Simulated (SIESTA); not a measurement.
The system is WSeS, a slab with vacuum.

```
W Se S
1.0
     3.24783    0.00000    0.00000
    -1.62392    2.81270    0.00000
     0.00000    0.00000   22.77338
W Se S
2 2 2
Direct
  0.33333 0.66667 0.45132
  0.00000 0.00000 0.15055
  0.00000 0.00000 0.37720
  0.00000 0.00000 0.52538
  0.33333 0.66667 0.21810
  0.33333 0.66667 0.08305
```

| Property | Result |
| --- | --- |
| Program | SIESTA 5.4.2 |
| Task | single point |
| Functional | PBE |
| Potentials or basis | PseudoDojo 0.4 standard (PBE files) |
| Basis | DZP (energy shift 0.003 Ry; two zetas on semicore shells) |
| Grid cutoff | 800 Ry |
| Energy shift | 0.003 Ry |
| k mesh | 9 × 9 × 2 |
| Occupations | fermi-dirac, width 0.05 eV |
| Spin | no spin polarisation |

On this cell: largest force 1.238 eV/Å; band gap on the k mesh 0.85 eV, direct.

The same run follows on a disturbed copy (atoms moved at random, drawn with an rms of 0.05 Å):

```
W Se S
1.0
     3.24783    0.00000    0.00000
    -1.62392    2.81270    0.00000
     0.00000    0.00000   22.77338
W Se S
2 2 2
Direct
  0.33469 0.66485 0.45055
  0.00620 0.99962 0.15383
  0.98331 0.98167 0.37902
  0.99294 0.00144 0.52426
  0.34214 0.69113 0.21603
  0.32038 0.65167 0.08342
```

Problem. What changes?

Solution. The energy moves by +65.3 meV/atom; largest force 3.324 eV/Å; band gap on the k mesh 0.62 eV, indirect (least direct gap 0.71 eV).

Forces in eV/Å, atoms in the order of the input:
```
W   -0.710 -0.428  0.889
W   -0.803  0.531 -3.181
Se   0.388  0.497 -2.410
Se   0.321 -0.066  1.485
S    0.490 -0.872  3.092
S    0.313  0.338  0.128
```

Stress tensor (GPa, compression positive):
```
 4.84  0.05  0.08
 0.05  3.77 -2.06
 0.08 -2.06  7.97
```

Caveats: short orbitals over semicore shells can move pressures by several GPa; spin-orbit coupling is left out, which moves the levels of the heavy elements; the basis of atomic orbitals isn't converged, which shifts pressures, moduli and gaps.

A k mesh can miss the band edges.

Run times: of two timed runs behind this (PBE single point; inputs of 6 atoms), the shorter took 3.2 min of wall time and the longer 3.3 min, on one thread of Intel Xeon Platinum 8488C (Sapphire Rapids). Launch command: `siesta WSeS.fdf > WSeS.out 2>&1`. The hosts were shared, so the times are rough.
